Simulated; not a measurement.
Crystal: ZrO2.

```
Zr O
1.0
     4.86771    0.00000    0.00000
     0.00000    4.86771    0.00000
     0.00000    0.00000    3.25880
Zr O
2 4
Direct
  0.50000 0.50000 0.50000
  0.00000 0.00000 0.00000
  0.30560 0.69440 0.00000
  0.80560 0.80560 0.50000
  0.19440 0.19440 0.50000
  0.69440 0.30560 0.00000
```

Measurements of this composition are mostly on another form, of space group No. 14.

Base run:

| Property | Result |
| --- | --- |
| Program | unnamed code |
| Functional | PBEsol |
| Potentials or basis | built-in PAW |
| Cutoff | 420 eV (not typed: the program's choice for these potentials) |
| k mesh | 5 × 5 × 6 |
| Occupations | fermi-dirac, width 0.05 eV |
| Spin | no spin polarisation |
| Hubbard terms | Zr d U = 2 eV |

Its results: band gap on the k mesh 3.85 eV, direct; pressure -0.8 GPa; largest force 0.076 eV/Å.

Q: The run is repeated on the same cell with these changes: hubbard terms from Zr d U = 2 eV to Zr d U = 4 eV. What comes out?

A: Band gap on the k mesh 4.16 eV, direct; pressure 1.5 GPa; largest force 0.086 eV/Å.

Caveats: odd divisions of the mesh miss points on the zone boundary, where band edges often lie, so the gap on the mesh can be too wide; the PAW data sets come from PBE, with cores solved anew for the run's functional, which leaves a small shift of forces and pressure.

A k mesh can miss the band edges.

Run times: of two timed runs behind this (inputs of 6 atoms), the shorter took 5.2 s of wall time and the longer 5.3 s, on 2 threads of Arm Neoverse V2. Launch command: `dft run input.yaml --threads 2 --pin off --max-ram 5632MiB --backend cpu --events-out ev --progress --plain --runs-dir out`. The hosts were shared with other jobs. The program was a development build.
